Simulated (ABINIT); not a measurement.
Here is an ABINIT 10.8.3 (patched build) calculation.

File run.abi:

```
# Pseudopotentials
pp_dirpath "./"
pseudos "Cu.GGA_PBE-JTH.xml, O.GGA_PBE-JTH.xml"

# Structure
acell 3*1.0 Angstrom
rprim
     2.3446500000    -1.7134000000     0.0000000000
     2.3446500000     1.7134000000     0.0000000000
    -0.8605543552     0.0000000000     5.0594363927
ntypat 2
znucl 29 8
natom 4
typat 1 1 2 2
xred
     0.5057020000    -0.0099960000     0.4952360000
     0.0115430000     0.5010150000    -0.0027230000
     0.4001180000     0.5775250000     0.7609880000
     0.5763470000     0.4140770000     0.2581400000
chkprim 0
chksymtnons 0
tolsym 1.0e-6

# Plane-wave basis
ecut 26.0
pawecutdg 48.0
pawxcdev 0

# k points
kptopt 1
ngkpt 10 10 5
nshiftk 1
shiftk 0.0 0.0 0.0

# Exchange and correlation
ixc 11

# Bands and occupations
nband 30
occopt 3
tsmear 0.05 eV

# SCF cycle
nstep 100
tolvrs 1.0e-9

# Output
iomode 3
prtwf 0
prtden 0
prteig 0
prtebands 0
enunit 1
```

Potentials or basis: JTH PAW PBE v2.0.

Command:

```sh
$ mpirun --bind-to none -np 4 abinit run.abi > log 2>&1
```

(1) Predict the band gap on the k mesh.

(2) What does it give for the largest force?

Answers

(1) none (metal or under the smearing width).

(2) 1.604 eV/Å.

Caveat: the run has no spin polarisation; semilocal functionals often make such compounds metallic where correlation or magnetic order opens a gap, which also shifts bond lengths.

A run of the PBE single point behind this (4 atoms in its input) took 3 min of wall time on 4 MPI ranks of Arm Neoverse V1. The host was shared with other jobs.
